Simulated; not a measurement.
Crystal: In2Au.

```xyz
3
Lattice="0.0000 3.2510 3.2510 3.2510 0.0000 3.2510 3.2510 3.2510 0.0000" Properties=species:S:1:pos:R:3 pbc="T T T"
Au    0.0000    0.0000    0.0000
In    4.8765    4.8765    4.8765
In    1.6255    1.6255    1.6255
```

Base run:

- Program: an electronic-structure code
- Functional: PBEsol
- Potentials or basis: all-electron LAPW, non-relativistic
- Cutoff: 240 eV (chosen from the basis error)
- Basis error allowed: 0.002 eV/atom
- k mesh: 7 × 7 × 7
- Occupations: fermi-dirac, width 0.05 eV
- Spin: no spin polarisation

Its results: pressure 8.7 GPa.

Task: The run is repeated on the same cell with these changes: potentials or basis from all-electron LAPW, non-relativistic to all-electron PAW datasets made for the crystal. What comes out?

Result: Pressure 1.5 GPa.

Caveats: relativity is left out, which matters for the heavier elements (some runs).

The runs don't all hold the same shells in valence.

Timing: of two timed runs behind this (PBEsol band structure; inputs of 3 atoms), the shorter took 19 s of wall time and the longer 20 s, on 2 threads of Intel Xeon Platinum 8259CL (Skylake/Cascade Lake). The hosts were shared with other jobs. The program was a development build.
